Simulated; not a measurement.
## Sensitivity of the gradients in H12OsN5Cl3O to the input

Cell: an entry of the Crystallography Open Database (COD) whose atoms were relaxed with PBE, the cell held.

Space group I4mm (No. 107); a = 7.3720, c = 8.4750 Å.

| site | Wyckoff | site symmetry | x | y | z |
| --- | --- | --- | --- | --- | --- |
| H1 | 16e | 1 | 0.3216 | 0.1611 | 0.0728 |
| H9 | 8c | ..m | 0.2675 | 0.2675 | 0.4023 |
| Os | 2a | 4mm | 0.0000 | 0.0000 | 0.0300 |
| N14 | 8c | ..m | 0.2037 | 0.2037 | 0.0177 |
| N18 | 2a | 4mm | 0.0000 | 0.0000 | 0.2357 |
| Cl19 | 4b | 2mm. | 0.5000 | 0.0000 | 0.2440 |
| Cl21 | 2a | 4mm | 0.0000 | 0.0000 | 0.7547 |
| O | 2a | 4mm | 0.0000 | 0.0000 | 0.3741 |

One atom of each set is listed; the run and its k-mesh use a cell of 22 atoms with edges of 6.72, 6.72, 6.72 Å.

Reference run. The numbers come from a DFT calculation (PBE, plane waves and PAW, scalar-relativistic, 420 eV cutoff, Γ-centred 4×4×4 k-points, Fermi–Dirac smearing 0.02 eV).

(1) The input is changed as follows: `scf.convergence.dr2_threshold`: not typed → 1e-09; `scf.n_extra_bands`: not typed → 2; `hamiltonian.hubbard`: not typed → {sites: [{species: Os, l: d, u_eff: 8.0}], double_counting: amf}. What happens to V_zz (10²¹ V/m²) and η?

## Answers

(1) 

```json
{"site": "H1", "V_zz reference": "2.93", "η reference": "0.04", "V_zz changed": "2.94", "η changed": "0.05"}
{"site": "H9", "V_zz reference": "3.41", "η reference": "0.02", "V_zz changed": "3.42", "η changed": "0.02"}
{"site": "Os", "V_zz reference": "20.4", "η reference": "0.00", "V_zz changed": "17.71", "η changed": "0.00"}
{"site": "N14", "V_zz reference": "-2.09", "η reference": "0.39", "V_zz changed": "-2.96", "η changed": "0.29"}
{"site": "N18", "V_zz reference": "-1.00", "η reference": "0.00", "V_zz changed": "-2.24", "η changed": "0.00"}
{"site": "Cl19", "V_zz reference": "-0.97", "η reference": "0.60", "V_zz changed": "-1.07", "η changed": "0.21"}
{"site": "Cl21", "V_zz reference": "15.06", "η reference": "0.00", "V_zz changed": "11.92", "η changed": "0.00"}
{"site": "O", "V_zz reference": "11.34", "η reference": "0.00", "V_zz changed": "10.23", "η changed": "0.00"}
```

The largest change of V_zz is on Cl21, from 15.06 to 11.92. In per cent, |V_zz| changes by 0 on H, -13 on Os, +42 to +124 on N, -21 to +11 on Cl, -10 on O (all sites that start above 0.5). Where |V_zz| stays above 0.1, η moves most on Cl19, from 0.60 to 0.21. At these positions, which the reference run relaxed to, the changed run has forces up to 2.3 eV/Å, so its atoms aren't at their own equilibrium.

On the reference run: Spin–orbit coupling is left out, which by the program's warning shifts gradients at and beside heavy atoms such as Os by some per cent, and by up to a factor of two. The lattice is static: at room temperature NH₃ may turn and average the couplings of its hydrogen. The database positions were far from equilibrium, so the relaxed structure may not be the compound's real one.

Run times: of two timed runs behind this (inputs of 22 atoms), the shorter took 33 s of wall time and the longer 2.7 min, on one thread of Intel Xeon Platinum 8488C (Sapphire Rapids). Launch command: `dft run input.yaml --threads 1 --pin off --max-ram 2560MiB --backend cpu --events-out ev --progress --plain --runs-dir out`. The hosts were shared, so the times are rough. The program was a development build.
